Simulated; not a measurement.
Relax this structure to zero stress and force, keeping its symmetry:

```cif
data_structure
_symmetry_space_group_name_H-M 'P 1'
_symmetry_Int_Tables_number 1
_cell_length_a 7.1851
_cell_length_b 7.1851
_cell_length_c 7.1851
_cell_angle_alpha 147.344
_cell_angle_beta 147.344
_cell_angle_gamma 46.855
_cell_volume 107.60
loop_
_atom_site_label
_atom_site_type_symbol
_atom_site_fract_x
_atom_site_fract_y
_atom_site_fract_z
_atom_site_occupancy
Ba1 Ba 0.00000 0.00000 0.00000 1
Cu1 Cu 0.75000 0.25000 0.50000 1
Cu2 Cu 0.25000 0.75000 0.50000 1
Se1 Se 0.36140 0.36140 0.00000 1
Se2 Se 0.63860 0.63860 0.00000 1
```

These are results of DFT PBE, scalar-relativistic, plane waves, PAW, not measurements.

Cutoff 420 eV; k points 12×12×12 on the computed 5-atom cell (Γ-centred); Gaussian smearing, width 0.02 eV; no spin polarisation.

**Question.** What does it relax to?

**Answer.** The volume goes up by 0.32 Å³/atom to 21.84 Å³/atom, and the energy falls by 2.7 meV/atom. Final structure:
Space group I4/mmm (No. 139). a = 4.069 Å, b = 4.069 Å, c = 13.189 Å, α = 90.00°, β = 90.00°, γ = 90.00°
```tsv
atom	site	symmetry	x	y	z
Ba	2a	4/mmm	0.0000	0.0000	0.0000
Cu	4d	-4m2	0.0000	0.5000	0.2500
Se	4e	4mm	0.0000	0.0000	0.3633
```

Cost: 1 run of about 4.3 core-minutes, on Arm Neoverse V2 (shared hosts).